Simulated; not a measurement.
# BaFeO3 (Pm-3m): settings compared

Aim: see how the results for BaFeO3 move with the level of theory and the settings. Levels: PBE, LDA, BLYP. Tasks: band structure.

Program: an electronic-structure code. These are calculated values, not measurements. Logs are shortened: lines on timing, memory, paths and dates and some standing lists are left out, and cuts for length are marked.

## Step 1: The structure

Symmetry: Pm-3m, No. 221, cubic system. Conventional cell: a = 4.020 Å, b = 4.020 Å, c = 4.020 Å, α = 90.00°, β = 90.00°, γ = 90.00°. Ba (site symmetry m-3m) has 12 O at 2.84 Å as nearest neighbours. Fe (site symmetry m-3m) has 6 O at 2.01 Å as nearest neighbours. O (site symmetry 4/mmm) is surrounded by 2 Fe at 2.01 Å.

## Step 2: Band structure, PBE, non-collinear spin, ferromagnetic start, spin-orbit coupling

input.yaml reads:

```yaml
crystal:
  lattice:
    - [4.02, 0.0, 0.0]
    - [0.0, 4.02, 0.0]
    - [0.0, 0.0, 4.02]
  atoms:
    - { symbol: Ba, position: [0.0, 0.0, 0.0] }
    - { symbol: Fe, position: [0.5, 0.5, 0.5], spin: 3.0, spin_axis: [3.0, 0.0, 0.0] }
    - { symbol: O, position: [0.5, 0.0, 0.5] }
    - { symbol: O, position: [0.0, 0.5, 0.5] }
    - { symbol: O, position: [0.5, 0.5, 0.0] }
hamiltonian:
  xc: pbe
  pseudopotentials: { kind: paw_fr }
magnetization:
  noncollinear: true
  spin_orbit: true
kpoints:
  mp_grid: { grid: [5, 5, 5] }
  band_path:
    path:
      - [[0.0, 0.0, 0.0], [0.0, 0.5, 0.0], [0.5, 0.5, 0.0], [0.0, 0.0, 0.0], [0.5, 0.5, 0.5], [0.0, 0.5, 0.0]]
      - [[0.5, 0.5, 0.0], [0.5, 0.5, 0.5]]
    npoints: 14
scf:
  occupations: { method: fermi_dirac, width: 0.05 }
  n_extra_bands: 12
output:
  forces: true
  stress: true
  eigenvalues: true
  fatbands: true
```

Potentials or basis: built-in PAW.

Run with:

```
dft run input.yaml --threads 2 --pin off --max-ram 5632MiB --backend cpu --events-out ev --progress --plain --runs-dir out
```

The program printed:

```text
Warning: output.stress: scf.convergence.dr2_threshold = 1e-7 eV (the SCF's general default) is looser than the 5e-10 eV advised for a printed stress (1e-10 eV for each atom of the cell: 5). What an SCF threshold leaves in a stress goes as its square root, and in the free energy as the threshold itself, and one threshold admits the most on a small cell: of the crystals measured, under no hybrid functional and no lock of the moments, on runs that ended without the residual-converged pass, on stresses that held no estimate of that error, the worst erred by over 100 MPa in a component at 1e-7 eV an atom and by under 5 at 1e-10. Set scf.convergence.dr2_threshold to 5e-10 eV or tighter. The threshold is an SCF's pass mark: one that does not reach it within its budget of iterations ends unconverged, or closes short of it on a stop that the run arms, and scf.convergence.dr2_threshold's page says what that costs each kind of run
Warning: RAYON_NUM_THREADS=2 ignored (pool sized by the plan → 2); use --threads N
scf.n_extra_bands = 12 over 44 filled bands (N_el = 44.0): the run solves 56 bands
Engine: dft, x86_64-unknown-linux-gnu
Pseudopotentials: kind: paw_fr
Pseudopotential: Ba, paw_fr, valence charge 10, recommended cutoff 420 eV (normal), Ba.paw#standard-fr
Pseudopotential: Fe, paw_fr, valence charge 16, recommended cutoff 420 eV (normal), Fe.paw#standard-fr
Pseudopotential: O, paw_fr, valence charge 6, recommended cutoff 420 eV (normal), O.paw#standard-fr
Functional definition: PBE
  parameter kappa = 0.804
  parameter beta = 0.06672455060314922
  exchange = pbe_x(kappa = kappa, mu = beta*pi^2/3)
  correlation = pbe_c(beta = beta)
Crystal: 5 atoms, lattice volume = 64.965 Å³
Basis set: ecut = 420 eV, 1309 PW (Γ), exchange–correlation on 54×54×54 points (8 copies of the dense FFT grid, shifted against one another)
Bands: 56, of which v1, the nominal top of the filled ones, is band 44 counted from 1 (43 counted from 0)
Symmetry: 8 space group operations + 8 with time reversal
Magnetic group: BNS 123.345 (UNI 1005), of the structure as read, at distance tolerance 4.0e-5 Å
k-points: 18 of 125 (time reversal used)
Projection manifold: j_resolved (fully-relativistic pseudo-atomic orbitals)
Non-local potential: Ba, projectors of the file, l = 0: 3, l = 1: 4, l = 2: 4, l = 3: 4
Non-local potential: Fe, projectors of the file, l = 0: 3, l = 1: 4, l = 2: 6, l = 3: 2
Non-local potential: O, projectors of the file, l = 0: 2, l = 1: 4, l = 2: 2
PAW form: soft (Blöchl's): semilocal exchange-correlation on the pseudo side does not see the compensation charge
PAW one-centre angular grid: Ba, 194 points (default); XC on 64 Gauss nodes
PAW one-centre angular grid: Fe, 590 points (default); XC on 64 Gauss nodes
PAW one-centre angular grid: O, 110 points (default); XC on 64 Gauss nodes
Initial density: superposition of atomic densities (chi_scale 0.1, normalization cell, long waves kept (reshape's long-wave potential 0.00 eV rms))
Starting moments: Σ|m| = 3 μB on 1 of 5 sites
Initial wavefunctions: pseudopotential atomic-orbital guess
Functional: x = pbe(κ = 0.804, μ = 0.2195149727645171), c = pbe(β = 0.06672455060314922)
SCF iter   1: F=—  HF=-12140.070243 eV  |F-HF|=—  |Δ(HF+E_count)|=         —  Δρ=1.01e-1  dr2=5.69e0  dr2_m=1.32e-1  ethr=3.10e-3  |M|=3.11e0 ∫|m|=3.22e0 μB  |m|>n=0.0e0 m-floor=0.0e0 τ_xc=0.0e0 mc-row=0.0e0  β_m=0.30  ⟨swp⟩=9.5  Hψ=5546  notcnv=0  defer=6
preconditioner: auto → Kerker (q_TF=auto, 2.557 Å⁻¹)  [metal: Δε(μ)=0.029 eV  Ē_g=11.561 eV  σ=0.050 eV  W_gap=0.14  n_scr=18 (ndim 8)  ℏωp=27.6 eV  f_vac=0.000  D(μ)=3.10/eV (n_scr^D=26)]
spin=Noncollinear: Kerker preconditioning applied to the charge; magnetization (m_x, m_y, m_z) channels mix plain (no charge-response kernel on spin).
SCF iter   2: F=—  HF=-12139.733304 eV  |F-HF|=—  |Δ(HF+E_count)|=   3.37e-1  Δρ=7.09e-2  dr2=3.85e0  dr2_m=5.40e-1  ethr=3.10e-3  |M|=3.65e0 ∫|m|=3.72e0 μB  |m|>n=0.0e0 m-floor=0.0e0 τ_xc=3.4e-4 mc-row=0.0e0  β_m=1.00  ⟨swp⟩=2.9  Hψ=1865  notcnv=0  defer=44
SCF iter   3: F=—  HF=-12139.410318 eV  |F-HF|=—  |Δ(HF+E_count)|=   3.23e-1  Δρ=3.55e-2  dr2=1.31e0  dr2_m=9.75e-3  ethr=3.10e-3  |M|=3.71e0 ∫|m|=3.80e0 μB  |m|>n=0.0e0 m-floor=0.0e0 τ_xc=2.2e-3 mc-row=0.0e0  β_m=1.00  ⟨swp⟩=2.3  Hψ=1610  notcnv=0  defer=44
SCF iter   4: F=—  HF=-12139.365582 eV  |F-HF|=—  |Δ(HF+E_count)|=   4.47e-2  Δρ=4.44e-2  dr2=1.02e0  dr2_m=8.84e-2  ethr=2.97e-3  |M|=3.61e0 ∫|m|=3.70e0 μB  |m|>n=0.0e0 m-floor=0.0e0 τ_xc=2.9e-3 mc-row=0.0e0  β_m=0.30  ⟨swp⟩=3.1  Hψ=1819  notcnv=0  defer=44
SCF iter   5: F=—  HF=-12139.451914 eV  |F-HF|=—  |Δ(HF+E_count)|=   8.63e-2  Δρ=4.81e-2  dr2=1.53e0  dr2_m=2.76e-2  ethr=2.32e-3  |M|=3.78e0 ∫|m|=3.86e0 μB  |m|>n=0.0e0 m-floor=0.0e0 τ_xc=3.0e-3 mc-row=0.0e0  β_m=1.00  ⟨swp⟩=2.9  Hψ=2069  notcnv=0  defer=44
SCF iter   6: F=—  HF=-12139.272988 eV  |F-HF|=—  |Δ(HF+E_count)|=   1.79e-1  Δρ=1.43e-2  dr2=9.66e-3  dr2_m=3.04e-2  ethr=2.32e-3  |M|=3.75e0 ∫|m|=3.83e0 μB  |m|>n=0.0e0 m-floor=0.0e0 τ_xc=3.6e-3 mc-row=0.0e0  β_m=0.30  ⟨swp⟩=2.6  Hψ=1603  notcnv=0  defer=44
SCF iter   7: F=—  HF=-12139.318821 eV  |F-HF|=—  |Δ(HF+E_count)|=   4.58e-2  Δρ=1.33e-2  dr2=6.32e-2  dr2_m=2.63e-2  ethr=2.20e-5  |M|=3.74e0 ∫|m|=3.82e0 μB  |m|>n=0.0e0 m-floor=0.0e0 τ_xc=3.7e-3 mc-row=0.0e0  β_m=0.30  ⟨swp⟩=2.9  Hψ=2137  notcnv=0  defer=44
SCF iter   8: F=—  HF=-12139.332131 eV  |F-HF|=—  |Δ(HF+E_count)|=   1.33e-2  Δρ=6.59e-3  dr2=2.41e-4  dr2_m=6.46e-3  ethr=2.20e-5  |M|=3.75e0 ∫|m|=3.83e0 μB  |m|>n=0.0e0 m-floor=0.0e0 τ_xc=3.7e-3 mc-row=0.0e0  β_m=1.00  ⟨swp⟩=2.0  Hψ=1918  notcnv=0  defer=44
SCF iter   9: F=—  HF=-12139.345167 eV  |F-HF|=—  |Δ(HF+E_count)|=   1.30e-2  Δρ=1.88e-3  dr2=2.54e-3  dr2_m=4.48e-4  ethr=5.47e-7  |M|=3.75e0 ∫|m|=3.83e0 μB  |m|>n=0.0e0 m-floor=0.0e0 τ_xc=3.6e-3 mc-row=0.0e0  β_m=0.30  ⟨swp⟩=2.9  Hψ=2238  notcnv=0  defer=44
SCF iter  10: F=—  HF=-12139.347835 eV  |F-HF|=—  |Δ(HF+E_count)|=   2.67e-3  Δρ=1.88e-3  dr2=2.22e-3  dr2_m=1.15e-4  ethr=5.47e-7  |M|=3.75e0 ∫|m|=3.83e0 μB  |m|>n=0.0e0 m-floor=0.0e0 τ_xc=3.6e-3 mc-row=0.0e0  β_m=1.00  ⟨swp⟩=2.0  Hψ=1837  notcnv=0  defer=44
SCF iter  11: F=—  HF=-12139.348625 eV  |F-HF|=—  |Δ(HF+E_count)|=   7.90e-4  Δρ=8.71e-4  dr2=5.40e-4  dr2_m=1.44e-5  ethr=5.47e-7  |M|=3.75e0 ∫|m|=3.84e0 μB  |m|>n=0.0e0 m-floor=0.0e0 τ_xc=3.7e-3 mc-row=0.0e0  β_m=0.30  ⟨swp⟩=2.0  Hψ=1816  notcnv=0  defer=44
SCF iter  12: F=—  HF=-12139.349265 eV  |F-HF|=—  |Δ(HF+E_count)|=   6.40e-4  Δρ=5.88e-4  dr2=2.47e-4  dr2_m=1.41e-5  ethr=5.47e-7  |M|=3.75e0 ∫|m|=3.84e0 μB  |m|>n=0.0e0 m-floor=0.0e0 τ_xc=3.7e-3 mc-row=0.0e0  β_m=0.30  ⟨swp⟩=1.4  Hψ=972  notcnv=0  defer=44
Mixer restart at iter 12: flushing history
spin-set hold released at iteration 12 (site moments contracting): the magnetisation degrees of freedom join the quasi-Newton model from the next iteration; the mixer history was flushed
SCF iter  13: F=—  HF=-12139.349591 eV  |F-HF|=—  |Δ(HF+E_count)|=   3.26e-4  Δρ=4.09e-4  dr2=1.25e-5  dr2_m=2.50e-5  ethr=5.47e-7  |M|=3.75e0 ∫|m|=3.84e0 μB  |m|>n=0.0e0 m-floor=0.0e0 τ_xc=3.7e-3 mc-row=0.0e0  β_m=0.47  ⟨swp⟩=1.9  Hψ=1131  notcnv=0  defer=44
SCF iter  14: F=—  HF=-12139.349875 eV  |F-HF|=—  |Δ(HF+E_count)|=   2.84e-4  Δρ=6.66e-4  dr2=2.90e-4  dr2_m=8.08e-6  ethr=2.84e-8  |M|=3.75e0 ∫|m|=3.84e0 μB  |m|>n=0.0e0 m-floor=0.0e0 τ_xc=3.8e-3 mc-row=0.0e0  β_m=0.47  ⟨swp⟩=2.9  Hψ=2016  notcnv=0  defer=44
SCF iter  15: F=—  HF=-12139.349932 eV  |F-HF|=—  |Δ(HF+E_count)|=   5.72e-5  Δρ=1.13e-4  dr2=2.92e-6  dr2_m=1.90e-6  ethr=2.84e-8  |M|=3.75e0 ∫|m|=3.84e0 μB  |m|>n=0.0e0 m-floor=0.0e0 τ_xc=3.8e-3 mc-row=0.0e0  β_m=0.74  ⟨swp⟩=2.4  Hψ=1805  notcnv=0  defer=44
SCF iter  16: F=—  HF=-12139.350140 eV  |F-HF|=—  |Δ(HF+E_count)|=   2.08e-4  Δρ=3.53e-5  dr2=4.58e-7  dr2_m=1.86e-7  ethr=6.63e-9  |M|=3.75e0 ∫|m|=3.84e0 μB  |m|>n=0.0e0 m-floor=0.0e0 τ_xc=3.6e-3 mc-row=0.0e0  β_m=0.77  ⟨swp⟩=2.3  Hψ=1785  notcnv=0  defer=44
SCF iter  17: F=-12139.350141 eV  HF=-12139.350141 eV  |F-HF|=3.61e-8  |Δ(HF+E_count)|=   1.81e-7  Δρ=1.47e-5  dr2=3.33e-8  dr2_m=3.24e-8  ethr=2.27e-10  |M|=3.75e0 ∫|m|=3.84e0 μB  |m|>n=0.0e0 m-floor=0.0e0 τ_xc=3.6e-3 mc-row=0.0e0  ⟨swp⟩=14.2  Hψ=5923  notcnv=0
SCF 1 converged in 17 iterations: F = -12139.350141 eV  dr2 = 3.33e-8
NSCF: frozen V_eff on 86 k-points
SCF converged after 17 iterations
Magnetization: |M| = 3.7531 μB,  M = (+3.7531, -0.0000, -0.0000) μB
Absolute magnetization: 3.8428 μB (∫|m|, with the PAW one-centre terms)
  site 0: m = (+0.0127, +0.0000, -0.0000) μB, |m| = 0.0127 μB  (R = 1.17 Å)
  site 1: m = (+2.9479, -0.0000, +0.0000) μB, |m| = 2.9479 μB  (R = 0.83 Å)
  site 2: m = (+0.1655, -0.0000, +0.0000) μB, |m| = 0.1655 μB  (R = 0.83 Å)
  site 3: m = (+0.1656, -0.0000, -0.0000) μB, |m| = 0.1656 μB  (R = 0.83 Å)
  site 4: m = (+0.1655, +0.0000, -0.0000) μB, |m| = 0.1655 μB  (R = 0.83 Å)
Free energy (F): -12139.350141 eV
Harris-Foulkes:  -12139.350141 eV  (|F-HF|=3.61e-8)
Internal energy: -12139.338183 eV  (E = F + TS)
E sigma→0 (E₀):  -12139.344162 eV
Entropy (-TS):   -0.011958 eV (-2.392 meV/atom)
Fermi energy:    10.231255 eV
--- Per-component energies (eV) ---
  E_band       = -328.206299
  E_kinetic    = 1030.223154
  E_local      = -4222.851018  (includes V_loc(G=0)·N_el)
  E_nonlocal   = 420.065385
  E_hartree    = 1723.021189
  E_xc         = -505.872607
  E_vxc        = -567.867553  (∫ρ·V_xc dr)
  E_paw        = -7066.558981  (= ΣΔE_a)
  E_vpaw       = -433.831455  (= ΣTr[D̂ρ^β])
  E_aug_tail   = 0.007710  (compensation charges beyond the density's cutoff)
  E_ewald      = -3517.373015
  E_smearing   = -0.011958  (= −TS)
  E_closure    = 0.000000  (closes the sum)
  Σ components = -12139.350141   (vs F -12139.350141, Δ=0.00e0)
--- Forces (eV/Å), atoms counted from 1 ---
  atom   1  Ba    -0.00000000     0.00000000     0.00000000
  atom   2  Fe    -0.00000000     0.00000000     0.00000000
  atom   3  O      0.00000000     0.00000000    -0.00000000
  atom   4  O     -0.00000000    -0.00000000    -0.00000000
  atom   5  O      0.00000000     0.00000000    -0.00000000
  max |Σ_I F_I| component: 3.86e-19 eV/Å
--- Stress (GPa, compression-positive) ---
       -6.213952       0.000000       0.000000
        0.000000      -6.226034       0.000000
       -0.000000       0.000000      -6.226034
  P = ⅓ Tr σ = -6.2220 GPa (-62.220 kbar)
--- Band table (eV; the first three rows and the last of 18) ---
  k-point 0: bands = ["-80.0153", "-76.3002", "-46.6400", "-46.1584", "-45.4791", "-42.7226", "-42.2494", "-41.8632", "-14.7927", "-14.7766", "-7.5501", "-7.2764", "-6.5693", "-6.5686", "-6.2529", "-6.2521", "-1.3420", "-1.3353", "0.5461", "0.5562", "0.5663", "0.5764", "6.4340", "6.4795", "6.5825", "6.6092", "6.6159", "6.6451", "6.6939", "6.7337", "6.7629", "7.7067", "7.7127", "8.4561", "8.4611", "8.4666", "8.8419", "8.8470", "8.8526", "9.3002", "9.3454", "9.4167", "9.6273", "9.6752", "9.7136", "9.8614", "9.8832", "9.9167", "10.7064", "10.7088", "15.0459", "15.0460", "15.1094", "15.1097", "16.2757", "16.7010"]
  k-point 1: bands = ["-80.0153", "-76.3002", "-46.6401", "-46.1584", "-45.4792", "-42.7228", "-42.2493", "-41.8634", "-14.7542", "-14.7392", "-7.5607", "-7.2880", "-6.6362", "-6.5587", "-6.3309", "-6.2418", "-1.2660", "-1.2570", "0.6350", "0.6358", "0.6732", "0.6968", "5.4890", "6.1454", "6.3468", "6.3567", "6.5135", "6.5155", "6.6239", "6.6428", "6.6437", "7.7081", "8.0446", "8.2080", "8.3815", "8.3816", "8.5680", "8.5705", "8.5739", "8.8567", "9.2806", "9.2892", "9.3565", "9.3574", "9.5409", "9.9029", "10.5718", "10.5801", "10.7122", "11.5228", "15.6491", "15.7376", "15.7428", "15.8021", "17.1629", "17.5998"]
  k-point 2: bands = ["-80.0153", "-76.3002", "-46.6403", "-46.1584", "-45.4794", "-42.7231", "-42.2492", "-41.8638", "-14.6901", "-14.6771", "-7.6325", "-7.3598", "-6.6758", "-6.5424", "-6.3889", "-6.2249", "-1.1488", "-1.1378", "0.7674", "0.7676", "0.8688", "0.8963", "4.5176", "5.4668", "6.1423", "6.1429", "6.2785", "6.2790", "6.4501", "6.4506", "6.6292", "7.6997", "7.7083", "7.8502", "7.9998", "8.0026", "8.0901", "8.1886", "8.6885", "8.6886", "9.0144", "9.0146", "9.3119", "9.3130", "9.9269", "10.0464", "10.7070", "11.1780", "11.1799", "12.2236", "16.6980", "16.8388", "17.1379", "17.2226", "18.2330", "18.2602"]
  k-point 17: bands = ["-80.0153", "-76.3002", "-46.6405", "-46.1590", "-45.4797", "-42.7235", "-42.2504", "-41.8643", "-14.5512", "-14.5408", "-6.9030", "-6.7356", "-6.7302", "-6.6218", "-6.4483", "-6.4424", "-1.7039", "-1.6919", "-0.0424", "-0.0074", "0.0961", "0.1293", "4.1596", "4.3816", "4.5839", "4.5850", "5.6874", "5.8327", "5.8686", "5.8836", "5.9220", "7.1447", "7.3937", "7.5222", "9.1503", "9.1853", "9.1948", "9.3182", "9.3652", "9.3750", "9.6409", "9.6495", "9.7849", "11.4774", "11.5081", "11.5171", "11.8648", "11.8703", "13.6769", "13.6777", "16.9290", "16.9801", "16.9996", "17.0435", "17.1002", "17.1298"]
```

Wall time 26 s (2 threads of Intel Xeon 6975P-C (Granite Rapids), shared host); peak memory 0.72 GiB.

Results:

```
Free energy            : -12139.3501 eV
Pressure               : -6.2 GPa
Band gap on the k mesh : none (metal or under the smearing width)
Net moment             : 3.75 μB per cell
Absolute moment        : 3.84 μB per cell
```

Levels at the corners of the path, in eV from the Fermi level:
| point | band 42 | band 43 | band 44 | band 45 | band 46 | band 47 |
| --- | --- | --- | --- | --- | --- | --- |
| Γ | -0.81 | -0.60 | -0.56 | -0.52 | -0.37 | -0.35 |
| X | -1.27 | -0.91 | -0.91 | -0.30 | -0.10 | 0.48 |
| M | -1.18 | -0.80 | -0.38 | 0.94 | 0.95 | 1.10 |
| Γ | -0.81 | -0.60 | -0.56 | -0.52 | -0.37 | -0.35 |
| R | -0.34 | -0.33 | 1.39 | 1.40 | 1.40 | 1.98 |
| X | -1.27 | -0.91 | -0.91 | -0.30 | -0.10 | 0.48 |
| M | -1.18 | -0.80 | -0.38 | 0.94 | 0.95 | 1.10 |
| R | -0.34 | -0.33 | 1.39 | 1.40 | 1.40 | 1.98 |

Moments on the atoms (μB; x, y, z):
```
Ba  0.01 0.00 0.00
Fe  3.00 0.00 0.00
O   0.38 0.00 0.00
O   0.38 0.00 0.00
O   0.38 0.00 0.00
```

Caveat: the pressure holds a Pulay correction of +0.6 GPa for the finite cutoff; a cell with one magnetic atom can't hold antiferromagnetic order, which such compounds often take; semilocal functionals often make such compounds metallic where correlation or magnetic order opens a gap, which also shifts bond lengths; the thresholds are loose for stress.

(Part 1 of 2 ends here.)
